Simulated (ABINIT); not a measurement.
The system is AlRh.

```
Rh Al
1.0
     2.97732    0.00000    0.00000
     0.00000    2.97732    0.00000
     0.00000    0.00000    2.97732
Rh Al
1 1
Direct
  0.50000 0.50000 0.50000
  0.00000 0.00000 0.00000
```

The cell comes from a database or a generator and needn't be the stable form of this composition.

| Item | Value |
| --- | --- |
| Program | ABINIT 10.8.3 (patched build) |
| Task | relaxation of cell and atoms |
| Functional | LDA |
| Potentials or basis | PseudoDojo NC SR LDA v0.4.1 standard |
| Cutoff | 1252 eV |
| k mesh | 7 × 7 × 7 |
| Occupations | fermi-dirac, width 0.05 eV |
| Spin | no spin polarisation |

At the start: pressure -6.6 GPa; volume 13.20 Å³/atom.

**Question.** Where does the relaxation end?

**Answer.** Over 4 steps the energy falls by 8.5 meV/atom and the volume is 12.79 Å³/atom (-3.1 %); space group Pm-3m (No. 221, to 0.05 Å).

The path:
```csv
step,energy change (eV),largest force (eV/Å),pressure (GPa),volume (Å³)
1,0.0000,0.0000,-6.55,26.39
2,-0.0149,0.0000,-2.44,25.87
3,-0.0171,0.0000,0.11,25.57
4,-0.0171,0.0000,0.00,25.58
```

Final structure:
```xyz
2
Lattice="2.9465 0.0000 0.0000 0.0000 2.9465 0.0000 0.0000 0.0000 2.9465" Properties=species:S:1:pos:R:3 pbc="T T T"
Rh    1.4732    1.4732    1.4732
Al    0.0000    0.0000    0.0000
```

The LDA cell relaxation behind this (2 atoms in its input) took 1.7 min of wall time on one thread of Arm Neoverse V1. Launch command: `abinit run.abi > log 2>&1`. The host was shared, so the time is rough.
